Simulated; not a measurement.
Runs of the program on Bi2Te2Se. The structure is trigonal, space group R-3m (No. 166). The conventional cell has a = 4.322 Å, b = 4.322 Å, c = 31.757 Å, α = 90.00°, β = 90.00°, γ = 120.00°. Bi (site symmetry 3m) has 3 Te at 3.05 Å and 3 Se at 3.11 Å as nearest neighbours. Around Te (site symmetry 3m) lie 3 Bi at 3.05 Å. Se (site symmetry -3m) has 6 Bi at 3.11 Å as nearest neighbours. The cell is a database's computed one.

| potentials or basis | cell | cutoff (eV) | basis error allowed | gap on the mesh (eV) | pressure (GPa) | largest force (eV/Å) |
| --- | --- | --- | --- | --- | --- | --- |
| all-electron PAW datasets made for the crystal | as given | 240 | - | 0.47 | 0.9 | 0.14 |
| all-electron LAPW, non-relativistic | as given | 189 | 0.002 eV/atom | (a) | 2.7 | 0.53 |
| all-electron LAPW, scalar-relativistic | strain_shear_xy = 0 | 190 | 0.002 eV/atom | 0.47 | 0.9 | 0.14 |
| all-electron LAPW, inner shells corrected to Dirac's equation | as given | 190 | 0.002 eV/atom | 0.47 | 0.9 | 0.14 |
| all-electron LAPW, scalar-relativistic | as given | 190 | 0.002 eV/atom | 0.47 | 0.9 | 0.14 |
| all-electron LAPW, point nuclei | as given | 190 | 0.002 eV/atom | 0.48 | 0.9 | 0.14 |

Alike in all rows: task single point; level PBE; no spin polarisation; k mesh 7 × 7 × 7; smearing fermi-dirac 0.05 eV.

Question: Estimate the missing entries.

Answer: (a) 0.02.

Caveats: spin-orbit coupling is left out, which as a rule narrows the gap of such compounds by several tenths of an eV; an odd mesh through Γ misses points on the zone boundary, where band edges often lie; relativity is left out, which matters for the heavier elements (some runs).

A k mesh can miss the band edges, and the runs leave out spin-orbit coupling on Bi, Se, Te.

The runs don't all hold the same shells in valence.

Timing: 6 timed runs behind this (PBE single point; inputs of 5 atoms) needed 13 to 47 s of wall time each (median 46 s), on 4 threads of AMD EPYC 7R43 (Zen 3) or Arm Neoverse N1. Launch command: `dft run input.yaml --threads 4 --pin off --max-ram 12288MiB --backend cpu --events-out ev --progress --plain --runs-dir out`. The hosts were shared, so the times are rough. The program was a development build.
